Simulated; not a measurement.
# HgBr (I4/mmm): lattice vibrations

```xyz
4
Lattice="-2.3063 2.3063 5.5862 2.3063 -2.3063 5.5862 2.3063 2.3063 -5.5862" Properties=species:S:1:pos:R:3 pbc="T T T"
Hg    0.0000    0.0000    1.2899
Hg    0.0000    0.0000    9.8824
Br    0.0000    0.0000    3.8540
Br    0.0000    0.0000    7.3184
```

Computed, not measured; unless marked otherwise by PBEsol, all-electron LAPW, scalar-relativistic. k mesh 6×6×6, fixed occupations, basis error target 1 meV/atom. The cell was relaxed by PAW under this functional.

Atoms are displaced by 0.01 Å in the primitive cell, which gives the zone-centre modes alone. Negative values stand for unstable modes. The zone centre has no LO-TO term.

Is the structure dynamically stable at these wave vectors?

Yes, no mode is unstable there; wave vectors off this mesh aren't tested.

How do the optical zone-centre modes decompose, and which are active?

Point group 4/mmm: Γ_opt = 2Eg + Eu + 2A1g + A2u.

| label | cm⁻¹ | activity | mostly |
| --- | --- | --- | --- |
| Eg | 32.1 | Raman | Hg (97 %) |
| Eu | 41.0 | IR | Br (72 %) |
| Eg | 86.7 | Raman | Br (97 %) |
| A1g | 124.5 | Raman | Br (68 %) |
| A2u | 156.8 | IR | Br (72 %) |
| A1g | 208.5 | Raman | Hg (68 %) |

How well do frozen-core PAW files reproduce these all-electron values?

With a cutoff of 420 eV and displacements of 0.0025 Å, the r.m.s. difference over the modes is 0.1 cm⁻¹; the largest difference is 157.0 (PAW) against 156.8 cm⁻¹ (LAPW).

The cell is scaled evenly to 117.068 and 120.633 Å³ (from 118.850), with free atoms relaxed and the shape held, so these aren't the values under hydrostatic pressure. What are the mode Grüneisen parameters γ = −d ln ω/d ln V?

For the highest mode, 210.7 cm⁻¹ in the small cell and 206.5 in the large one give γ ≈ 0.67. From the change of the dynamical matrix on each mode:

```json
{"point": "Gamma", "cm⁻¹": "32.1", "γ": "1.39"}
{"point": "Gamma", "cm⁻¹": "41.0", "γ": "5.24"}
{"point": "Gamma", "cm⁻¹": "86.7", "γ": "0.78"}
{"point": "Gamma", "cm⁻¹": "124.5", "γ": "1.11"}
{"point": "Gamma", "cm⁻¹": "156.8", "γ": "0.37"}
{"point": "Gamma", "cm⁻¹": "208.5", "γ": "0.67"}
```

Linear response on PAW files adds the field. What are the dielectric tensor, the Born charges and the LO shift?

ε∞ = (5.07, 5.07, 9.37) along x, y, z with local fields. Born charges (xx, yy, zz): Hg1 (1.42, 1.42, 2.51); Hg2 (1.42, 1.42, 2.51); Br3 (-1.42, -1.42, -2.51); Br4 (-1.42, -1.42, -2.51). For q along x the macroscopic field gives longitudinal modes at 86.3 (from 41.0) cm⁻¹. For q along z the macroscopic field gives longitudinal modes at 185.5 (from 157.0) cm⁻¹. Without the field the optical modes lie at 32.1 (Eg), 41.0 (Eu), 86.8 (Eg), 124.5 (A1g), 157.0 (A2u), 208.4 (A1g) cm⁻¹. With the ions free to follow the field, the program's ε₀ is (22.46, 22.46, 13.09).

Caveats: no spin-orbit coupling on heavy atoms; no dispersion correction, so the spacing and stiffness between layers or molecules are poor; zone-boundary modes aren't tested; the frozen-core PAW files of the compared runs were fitted under PBE, their cores solved anew for this functional; field response not resolved by the mesh; semilocal gaps are low, and ε∞ tends to come out large.

Time and hardware: 3 of the runs behind this (PBEsol phonon) took 24 s to 8.1 min of wall time each, on one thread of AMD EPYC 9R45 (Zen 5). Launch command: `dft run input.yaml --threads 1 --pin off --max-ram 3072MiB --backend cpu --events-out ev --progress --plain --runs-dir out`. The hosts were shared, so the times are rough. The program was a development build.
